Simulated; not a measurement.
MgAu, one cell by several methods

```yaml
crystal:
  lattice:
    - [3.25900, 0.00000, 0.00000]
    - [0.00000, 3.25900, 0.00000]
    - [0.00000, 0.00000, 3.25900]
  atoms:
    - { symbol: Mg, position: [0.51736, 0.51736, 0.50000] }
    - { symbol: Au, position: [0.00000, 0.00000, 0.00000] }
```

Atoms are numbered in the order listed.

The cell is COD entry 9008804, as deposited and not checked against the literature; nothing was relaxed. The listed cell was then made from it by scaling, straining or moving an atom.

No spin–orbit coupling, which matters for the heavy atoms here.

Methods: DFT, PBE, PAW with the program's default frozen-core files, scalar-relativistic; DFT, PBE, all-electron LAPW, scalar-relativistic.

For PAW: a Γ-centred 13×13×13 k mesh, Fermi–Dirac smearing of 0.05 eV, cutoff 420 eV, no spin polarisation. LAPW targets a basis error of 0.25 meV/atom. The runs share mesh, smearing and spin set-up. Plane-wave (PAW) pressures include the program's estimate of the Pulay term.

Stress and pressure are positive in compression.

The change that made this cell: atom 1 (Mg) moved by (0.0566, 0.0566, 0.0000) Å.

PAW results:

| quantity | PAW |
| --- | --- |
| pressure (GPa) | 3.99 |
| stress xx (GPa) | 3.96 |
| stress zz (GPa) | 4.05 |
| stress xy (GPa) | 0.20 |
| force on Mg1, x (eV/Å) | -0.200 |
| force on Au2, x (eV/Å) | 0.200 |

(1) What does all-electron LAPW give for the same quantities?

## Answers

(1) 
```json
{"quantity": "pressure (GPa)", "LAPW": "3.96"}
{"quantity": "stress xx (GPa)", "LAPW": "3.93"}
{"quantity": "stress zz (GPa)", "LAPW": "4.02"}
{"quantity": "stress xy (GPa)", "LAPW": "0.20"}
{"quantity": "force on Mg1, x (eV/Å)", "LAPW": "-0.200"}
{"quantity": "force on Au2, x (eV/Å)", "LAPW": "0.200"}
```

Time and hardware: of two timed runs behind this (inputs of 2 atoms), the shorter took 7.8 s of wall time and the longer 83 s, on one thread of Intel Xeon 6975P-C (Granite Rapids). Launch command: `dft run input.yaml --threads 1 --pin off --max-ram 2048MiB --backend cpu --events-out ev --progress --plain --runs-dir out`. The hosts were shared, so the times are rough. The program was a development build.
